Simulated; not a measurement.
# Calculated ²⁰⁹Bi NMR of the central transition for Ba2ScTi2BiO9

Cell: a computed structure from the Materials Project (it need not be an observed phase), atoms as given.

```
Ba Sc Ti Bi O
1.0
     2.88841   -8.53123    0.00000
     2.88841    8.53123    0.00000
     0.00000    0.00000    4.04344
Ba Sc Ti Bi O
2 1 2 1 9
Direct
  0.66658 0.33342 0.00000
  0.33342 0.66658 0.00000
  0.50000 0.50000 0.50000
  0.16591 0.83409 0.50000
  0.83409 0.16591 0.50000
  0.00000 0.00000 0.00000
  0.16356 0.83644 0.00000
  0.83644 0.16356 0.00000
  0.50000 0.50000 0.00000
  0.31147 0.14590 0.50000
  0.00000 0.50000 0.50000
  0.68853 0.85410 0.50000
  0.50000 0.00000 0.50000
  0.14590 0.31147 0.50000
  0.85410 0.68853 0.50000
```

Atoms are numbered from 1 in the order listed; like atoms form one site, named after its first atom.

All values are calculated (DFT, PBE, plane waves and PAW, scalar-relativistic, 420 eV cutoff, Γ-centred 4×4×5 k-points, Fermi–Dirac smearing 0.02 eV), not measured.

²⁰⁹Bi has I = 9/2 and Q = -516.0 mb (Pyykkö 2018); at 18.8 T its Larmor frequency is ν₀ = 130.9 MHz (from the bare nuclear moment; shielding lowers the observed one by a per cent or two). Only the quadrupole interaction is simulated: positions count from each site's isotropic chemical shift, and J coupling is left out, as are shift anisotropy and dipolar coupling, which fast spinning averages.

Problem. What does the ²⁰⁹Bi spectrum (fast magic-angle spinning) show for each site?

Solution. 

```json
{"site": "Bi", "first shell": "12 O at 2.79–2.89 Å", "C_Q (MHz)": "37.6", "η": "0.22", "P_Q (MHz)": "37.9", "δ_QIS (ppm)": "-116", "breadth (kHz)": "34.5"}
```

δ_QIS = −(ν_Q²/30ν₀²)[I(I+1) − 3/4](1 + η²/3) × 10⁶ ppm with ν_Q = 3|C_Q|/[2I(2I−1)]; it falls as 1/B₀² in ppm, and the breadth as 1/B₀ in kHz.

The broadest static pattern spans 93 kHz. The table holds for spinning faster than that; slower spinning leaves sidebands.

Spin–orbit coupling is left out, which by the program's warning shifts gradients at and beside heavy atoms such as Bi by some per cent, and by up to a factor of two. Newer work puts Q(²⁰⁹Bi) near −420 mb, which would lower these couplings by about a fifth.

Time and hardware: the run behind this (15 atoms in its input) took 35 s of wall time on one thread of Intel Xeon Platinum 8375C (Ice Lake). Command: `dft run input.yaml --threads 1 --pin off --max-ram 2560MiB --backend cpu --events-out ev --progress --plain --runs-dir out`. The host was shared with other jobs. The program was a development build.
